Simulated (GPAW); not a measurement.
TiSi:

```xyz
2
Lattice="3.7989 0.0000 0.0000 0.0000 1.8067 2.1395 0.0000 -1.8067 2.1395" Properties=species:S:1:pos:R:3 pbc="T T T"
Ti    0.0000    0.0000    0.1919
Si    1.8995    0.0000    2.3819
```

The cell comes from a database or a generator and needn't be the stable form of this composition.

Base run:

```yaml
Program: GPAW 26.7.0
Functional: BLYP
Potentials_or_basis: PAW data sets generated in the run's folder for this functional
Cutoff: 600 eV
Basis: pw
k_mesh: 7 × 10 × 10
Occupations: fermi-dirac, width 0.05 eV
Spin: no spin polarisation
```

Its results: pressure 5.9 GPa; largest force 0.029 eV/Å.

Task: The run is repeated on the same cell with these changes: functional from BLYP to revPBE; potentials or basis from PAW data sets generated in the run's folder for this functional to the program's PAW data sets (release 1.2.1) made for this functional. What comes out?

Result: Pressure 2.1 GPa; largest force 0.049 eV/Å.

Wall times with 2 atoms in the input: BLYP band structure, 49 s; revPBE band structure, 50 s. They ran on one thread of Arm Neoverse V1. This isn't a like-for-like benchmark. The hosts were shared with other jobs, which can slow a run.
